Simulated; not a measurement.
## Relaxing LiBH4

Theory: DFT PBE, scalar-relativistic, plane waves, PAW.

The start is a database structure of LiBH4, space group P6_3mc (No. 186).

The final relaxation ran on this input, with the default PAW datasets:

```yaml
crystal:
  lattice:
    - [4.1977374208, 0.0, 0.0]
    - [-2.0988687104, 3.6353472448, 0.0]
    - [0.0, 0.0, 7.4112521124]
  atoms:
    - { symbol: Li, position: [0.3333333333, 0.6666666667, 0.1248771449] }
    - { symbol: Li, position: [0.6666666667, 0.3333333333, 0.6248771449] }
    - { symbol: B, position: [0.3333333333, 0.6666666667, 0.5476388475] }
    - { symbol: B, position: [0.6666666667, 0.3333333333, 0.0476388475] }
    - { symbol: H, position: [0.3333333333, 0.6666666667, 0.3832197707] }
    - { symbol: H, position: [0.6666666667, 0.3333333333, 0.8832197707] }
    - { symbol: H, position: [0.1750722467, 0.3501444935, 0.6034214123] }
    - { symbol: H, position: [0.8249277533, 0.1750722467, 0.1034214123] }
    - { symbol: H, position: [0.6498555065, 0.8249277533, 0.6034214123] }
    - { symbol: H, position: [0.8249277533, 0.6498555065, 0.1034214123] }
    - { symbol: H, position: [0.1750722467, 0.8249277533, 0.6034214123] }
    - { symbol: H, position: [0.3501444935, 0.1750722467, 0.1034214123] }
basis:
  ecutwfc: 420
kpoints:
  mp_grid: { grid: [6, 6, 4] }
hamiltonian:
  xc: pbe
scf:
  occupations: { method: gaussian, width: 0.02 }
output:
  forces: true
  stress: true
  eigenvalues: true
relax:
  adjacent_minimum: "off"
  f_tol: 0.01
  max_steps: 80
  cell: { stress_tol: 0.05 }
```

Launched as:

```bash
dft run input.yaml --threads 1 --pin off --max-ram 2560MiB --backend cpu --events-out ev --progress --plain --runs-dir out
```

Time: 22 s on 1 thread of Intel(R) Xeon(R) Processor @ 2.70GHz, with other jobs on the host, peak memory 0.37 GiB.

The program printed at the end:

```
SCF converged after 5 iterations
Free energy (F): -851.888926 eV
Harris-Foulkes:  -851.888926 eV  (|F-HF|=1.50e-11)
Internal energy: -851.888926 eV  (E = F + TS)
E sigma→0 (E₀):  -851.888926 eV
Fermi energy:    0.494257 eV
--- Per-component energies (eV) ---
  E_band       = -265.885630
  E_kinetic    = 254.548612
  E_local      = -622.941328  (includes V_loc(G=0)·N_el)
  E_nonlocal   = -30.678948
  E_hartree    = 184.088062
  E_xc         = -159.136532
  E_vxc        = -198.309871  (∫ρ·V_xc dr)
  E_paw        = -203.965328  (= ΣΔE_a)
  E_vpaw       = -36.669404  (= ΣTr[D̂ρ^β])
  E_aug_tail   = -0.010776  (compensation charges beyond the density's cutoff)
  E_ewald      = -273.792687
  E_smearing   =  0.000000  (= −TS)
  E_closure    = 0.000000  (closes the sum)
  Σ components = -851.888926   (vs F -851.888926, Δ=0.00e0)
--- Forces (eV/Å), atoms counted from 1 ---
  atom   1  Li     0.00000000     0.00000000     0.00506478
  atom   2  Li     0.00000000     0.00000000     0.00506478
  atom   3  B      0.00000000     0.00000000     0.00123298
  atom   4  B      0.00000000     0.00000000     0.00123298
  atom   5  H      0.00000000     0.00000000    -0.00488649
  atom   6  H      0.00000000     0.00000000    -0.00488649
  atom   7  H      0.00000000    -0.00049895    -0.00047364
  atom   8  H      0.00043210    -0.00024947    -0.00047364
  atom   9  H      0.00043210     0.00024947    -0.00047364
  atom  10  H      0.00000000     0.00049895    -0.00047364
  atom  11  H     -0.00043210     0.00024947    -0.00047364
  atom  12  H     -0.00043210    -0.00024947    -0.00047364
  max |Σ_I F_I| component: 1.93e-5 eV/Å
--- Stress (GPa, compression-positive) ---
        0.000433       0.000000       0.000000
        0.000000       0.000433       0.000000
        0.000000       0.000000       0.018567
  P = ⅓ Tr σ = 0.0065 GPa (0.065 kbar)
--- Relaxed structure (2 steps of the walk, 2 accepted, 1 SCFs on fresh bases) ---
  F+E_penalty+E_count = -851.88892612 eV   max|allowed force component| = 5.066e-3 eV/Å   (the final SCF, on the basis selected at the relaxed cell)
  cell:  # Å, volume = 112.9770 Å³
    - [4.193407, 0.0, 0.0]
    - [-2.096703, 3.631597, 0.0]
    - [0.000000, 0.000000, 7.418659]
  atoms:
    - { symbol: Li, position: [0.333333, 0.666667, 0.125674] }
    - { symbol: Li, position: [0.666667, 0.333333, 0.625674] }
    - { symbol: B, position: [0.333333, 0.666667, 0.547446] }
    - { symbol: B, position: [0.666667, 0.333333, 0.047446] }
    - { symbol: H, position: [0.333333, 0.666667, 0.383143] }
    - { symbol: H, position: [0.666667, 0.333333, 0.883143] }
    - { symbol: H, position: [0.174900, 0.349800, 0.603246] }
    - { symbol: H, position: [0.825100, 0.174900, 0.103246] }
    - { symbol: H, position: [0.650200, 0.825100, 0.603246] }
    - { symbol: H, position: [0.825100, 0.650200, 0.103246] }
    - { symbol: H, position: [0.174900, 0.825100, 0.603246] }
    - { symbol: H, position: [0.349800, 0.174900, 0.103246] }
```

Absolute energies hang on the potentials; compare differences alone.

The result has space group P6_3mc (No. 186). Around Li lie 1 H at 1.91 Å, 6 H at 2.10 Å and 3 B at 2.49 Å; B is coordinated by 4 H at 1.22 Å; H on Wyckoff site b (2 atoms of the primitive cell) is coordinated by 1 B at 1.22 Å; H on Wyckoff site c (6 atoms of the primitive cell) is coordinated by 1 B at 1.22 Å.

Against the elements it lies at -0.309 eV/atom. The zero of energy is the elements' standard structures at the same level (H₂ as a molecule); no fitted shifts are applied.

A structure relaxed within its symmetry needn't be a true minimum.